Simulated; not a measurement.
Input deck for the program, then the block of the output on the nuclei.

The start is an entry of the Crystallography Open Database (COD).

```yaml
crystal:
  lattice:
    - [10.0479, 0.0, 0.0]
    - [0.0, 7.2463, 0.0]
    - [0.0, 0.0, 12.783]
  atoms:
    - { symbol: Cs, position: [0.46518, 0.25, 0.33056] }
    - { symbol: Cs, position: [0.03482, 0.75, 0.83056] }
    - { symbol: Cs, position: [0.96518, 0.25, 0.16944] }
    - { symbol: Cs, position: [0.53482, 0.75, 0.66944] }
    - { symbol: Cs, position: [0.15733, 0.25, 0.60237] }
    - { symbol: Cs, position: [0.34267, 0.75, 0.10237] }
    - { symbol: Cs, position: [0.65733, 0.25, 0.89763] }
    - { symbol: Cs, position: [0.84267, 0.75, 0.39763] }
    - { symbol: Mo, position: [0.74773, 0.25, 0.57952] }
    - { symbol: Mo, position: [0.75227, 0.75, 0.07952] }
    - { symbol: Mo, position: [0.24773, 0.25, 0.92048] }
    - { symbol: Mo, position: [0.25227, 0.75, 0.42048] }
    - { symbol: S, position: [0.53192, 0.25, 0.60535] }
    - { symbol: S, position: [0.96808, 0.75, 0.10535] }
    - { symbol: S, position: [0.03192, 0.25, 0.89465] }
    - { symbol: S, position: [0.46808, 0.75, 0.39465] }
    - { symbol: S, position: [0.83535, 0.00513, 0.65092] }
    - { symbol: S, position: [0.66465, 0.99487, 0.15092] }
    - { symbol: S, position: [0.33535, 0.49487, 0.84908] }
    - { symbol: S, position: [0.16465, 0.50513, 0.34908] }
    - { symbol: S, position: [0.16465, 0.99487, 0.34908] }
    - { symbol: S, position: [0.33535, 0.00513, 0.84908] }
    - { symbol: S, position: [0.66465, 0.50513, 0.15092] }
    - { symbol: S, position: [0.83535, 0.49487, 0.65092] }
    - { symbol: S, position: [0.7933, 0.25, 0.41269] }
    - { symbol: S, position: [0.7067, 0.75, 0.91269] }
    - { symbol: S, position: [0.2933, 0.25, 0.08731] }
    - { symbol: S, position: [0.2067, 0.75, 0.58731] }
kpoints:
  mp_grid: { grid: [3, 4, 3] }
scf:
  occupations: { method: fermi_dirac, width: 0.02 }
hamiltonian:
  xc: pbe
  pseudopotentials: { kind: paw }
output:
  forces: true
  stress: true
  populations: true
  efg:
    quadrupole_moments_barn: { Cs: -0.00343, Mo: -0.022, S: -0.0694 }
    contact_densities: true
relax:
  f_tol: 0.02
  max_steps: 60
```

```sh
dft run input.yaml --threads 4 --pin off --max-ram 8192MiB --backend cpu --events-out ev --progress --plain --runs-dir out
```

The run relaxes the ions first, and the block belongs to the relaxed positions.

Of the output, the block on the nuclei alone is shown; the set-up, the SCF iterations, energies, forces and stress are cut. One atom of each set with nearly equal values is shown.

```
--- PAW observables at the nuclei: V_zz in 10²¹ V/m², potentials from the cell's mean, atoms counted from 1 ---
  atom   1  Cs V_zz =    -4.006828   η = 0.0595   by run symmetry: allowed   C_q = +0.3323 MHz
            electrostatic potential = -9373.188872 V   contact ρ = 1900602.877125 e/Å³
  atom   5  Cs V_zz =    +1.186094   η = 0.7424   by run symmetry: allowed   C_q = -0.0984 MHz
            electrostatic potential = -9372.877745 V   contact ρ = 1900601.734435 e/Å³
  atom   9  Mo V_zz =    -0.563993   η = 0.9807   by run symmetry: allowed   C_q = +0.3000 MHz
            electrostatic potential = -6345.015609 V   contact ρ = 595285.419282 e/Å³
  atom  13  S  V_zz =    +1.221552   η = 0.0493   by run symmetry: allowed   C_q = -2.0499 MHz
            electrostatic potential = -1631.798634 V   contact ρ = 19769.000716 e/Å³
  atom  17  S  V_zz =    +0.802221   η = 0.4470   by run symmetry: allowed   C_q = -1.3462 MHz
            electrostatic potential = -1631.794818 V   contact ρ = 19769.275523 e/Å³
  atom  25  S  V_zz =    +1.240047   η = 0.4078   by run symmetry: allowed   C_q = -2.0809 MHz
            electrostatic potential = -1631.824111 V   contact ρ = 19769.003318 e/Å³
```

The relaxation (3 steps) took 52 s of wall time (3.3 min of CPU time) and 3.7 GiB at its peak, on 4 threads of Intel Xeon Platinum 8488C (Sapphire Rapids) (x86_64; 4 cores open to the job, memory cap 8.0 GiB, no GPU), a shared host with a load of 0.2 a core.

Without spin–orbit coupling (the program notes it for Cs and Mo) the gradients can shift by some per cent, and by up to a factor of two, as the program warns.
